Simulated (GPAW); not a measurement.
Runs of GPAW 26.7.0 on Hf. The structure is hexagonal, space group P6_3/mmc (No. 194). The conventional cell has a = 3.197 Å, b = 3.197 Å, c = 5.058 Å, α = 90.00°, β = 90.00°, γ = 120.00°. Hf (site symmetry -6m2) has 12 Hf at 3.13 to 3.20 Å as nearest neighbours. 

```csv
task,level,potentials or basis,spin,U,cell,cutoff (eV),band path,band points,spin axis theta (degrees),spin axis phi (degrees),optimizer,grid spacing,gap on the mesh (eV),pressure (GPa),relaxed volume (Å³/atom)
band structure,PBE,"PAW data sets generated in the run's folder for this functional, pw",off,-,as given,600,"GMKGALHA,LM,KH",60,-,-,-,-,-,(a),-
band structure,SCAN,"GPAW PAW data sets (gpaw-data 1.2.1), pw","SOC, no magnetisation",-,as given,600,"GMKGALHA,LM,KH",80,54.7,45,-,-,-,-3.3,-
relaxation of cell and atoms,PBE,"GPAW PAW data sets (gpaw-data 1.2.1), pw",off,-,relaxed,600,-,-,-,-,BFGS,-,none,-0.1,22.65
relaxation of cell and atoms,rSCAN,"GPAW PAW data sets (gpaw-data 1.2.1), pw",off,-,relaxed,600,-,-,-,-,LBFGS,-,none,-0.1,22.39
relaxation of cell and atoms,BP86+D3(BJ),"PAW data sets generated in the run's folder for this functional, pw",off,-,relaxed to 2 GPa,600,-,-,-,-,LBFGS,-,none,2.0,-
```

Alike in all rows: k mesh 7 × 7 × 4; smearing fermi-dirac 0.05 eV.

**Question.** Estimate the missing entries.

**Answer.** (a) 1.3.

Caveats: the real-space grid changes only in steps as the cell moves (some runs); the PAW data sets were made with another functional, which shifts forces and pressure a little (some runs); spin-orbit coupling is left out, which moves the levels of the heavy elements (some runs); spin-orbit coupling was added after a scalar SCF, so levels and gaps hold it while energy, forces, pressure and moments don't (some runs); this program's spin-orbit splittings come out too wide for heavy elements (some runs); pairwise dispersion overbinds metals, which lowers pressure and volume (some runs).

A k mesh can miss the band edges, and rows without SOC leave out spin-orbit coupling on Hf.

A gap of «none» marks a metal or a gap under the smearing width.

Wall-clock times with 2 atoms in the input: PBE band structure, 39 s; BP86+D3(BJ) cell relaxation, 44 s; PBE cell relaxation, 47 s; SCAN band structure, 95 s; rSCAN cell relaxation, 3.7 min. They ran on one thread of Arm Neoverse V1 or Arm Neoverse V2. The times give a sense of scale, and aren't a controlled comparison. The hosts were shared with other jobs.
